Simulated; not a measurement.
GaSe (R3m) from a database of computed structures, relaxed with r2SCAN+rVV10, was run in a plane-wave code under altered settings. All numbers are computed, without spin polarisation but where a row says otherwise.

```
CELL_PARAMETERS angstrom
1.87796 1.08424 8.02978
-1.87796 1.08424 8.02978
0.00000 -2.16848 8.02978
ATOMIC_POSITIONS crystal
Ga 0.94935 0.94935 0.94935
Ga 0.05030 0.05030 0.05030
Se 0.23468 0.23468 0.23468
Se 0.43167 0.43167 0.43167
```

The base run's other keys:
```yaml
kpoints:
  mp_grid: { grid: [6, 6, 6] }
hamiltonian:
  xc: pbe
scf:
  occupations: { method: fixed }
  n_extra_bands: 5
```

It takes 7 iterations with 1929 plane waves at 420 eV and 32 k points, and leaves a mean stress of +3.06 GPa. The gap over this mesh is 0.955 eV. It ran on 4 threads of AMD EPYC (Zen 3), with other jobs on the host.

Outcomes, with energy and stress as changes against the base:
```tsv
setting	outcome	ΔF (meV/atom)	Δ mean stress (GPa)	gap on the mesh (eV)	iterations	wall time
kpoints.mp_grid.grid: [3, 3, 3]	converged	+108	+1.30	1.775	8	1.4 s
scf.occupations: gaussian 0.2	converged	0.0	0.00	0.955	7	3.4 s
scf.occupations: cold 0.001	converged	0.0	0.00	0.955	7	3.8 s
basis.xc_grid: 1	converged	0.0	0.00	0.955	7	4 s
hamiltonian.xc: pbesol	converged	–	-2.82	0.852	7	4.2 s
scf.occupations: methfessel_paxton 0.001	converged	0.0	0.00	0.955	7	4 s
basis.ecutwfc: 900	converged	-1.2	0.00	0.955	7	12 s
scf.occupations: methfessel_paxton 0.5	converged	+0.4	-0.01	0.954	7	3.8 s
scf.mixing.ndim: 2	converged	0.0	0.00	0.955	9	5.3 s
scf.occupations: cold 0.5	converged	0.0	0.00	0.955	11	6.9 s
basis.ecutwfc: 300	converged, warned	+73	+0.06	0.950	7	3.1 s
scf.max_iter: 2	not converged	–	–	–	2	2.6 s
```
A dash marks a value that wasn't obtained or can't be compared. Stress is positive in compression. The base took 4.3 s.

- kpoints.mp_grid.grid: [3, 3, 3]. The free energy moves by +108 meV an atom, the mean stress by +1.30 GPa and the gap on the mesh by +0.821 eV (to 1.775). The gap changes mostly because other points are sampled; a mesh that misses a band edge overestimates it. The mesh is too coarse.
- hamiltonian.xc: pbesol. The mean stress moves by -2.82 GPa and the gap on the mesh by -0.103 eV (to 0.852). It's another functional on the same cell, so totals aren't comparable.
- basis.ecutwfc: 900. 6027 plane waves in place of 1929. The free energy moves by -1.2 meV an atom, the mean stress by 0.00 GPa and the gap on the mesh by 0.000 eV (to 0.955). The base cutoff was converged to that degree.
- basis.ecutwfc: 300. 1139 plane waves in place of 1929. The free energy moves by +73 meV an atom, the mean stress by +0.06 GPa and the gap on the mesh by -0.004 eV (to 0.950). The basis is too small: these are errors of the cutoff. Warned: cutoff below recommended.
- scf.max_iter: 2. The run did not converge. It stopped after 2 iterations; the base needs 7. Nothing that it printed is a property of the solid. Error: did not converge after 2 iterations: dr2 = 3.56e-4 (threshold 1.00e-7), under the density mixer `msr1`, which `scf.mixing.algorithm: auto` chose by the deck's other keys (type `scf.mixing.algorithm: msr1` to keep it) […]

Within 1 meV an atom, 0.1 GPa and 0.005 eV of the base stay: scf.occupations: gaussian 0.2; scf.occupations: cold 0.001; basis.xc_grid: 1; scf.occupations: methfessel_paxton 0.001; scf.occupations: methfessel_paxton 0.5; scf.mixing.ndim: 2; scf.occupations: cold 0.5.

The runs are scalar-relativistic, without spin-orbit coupling.
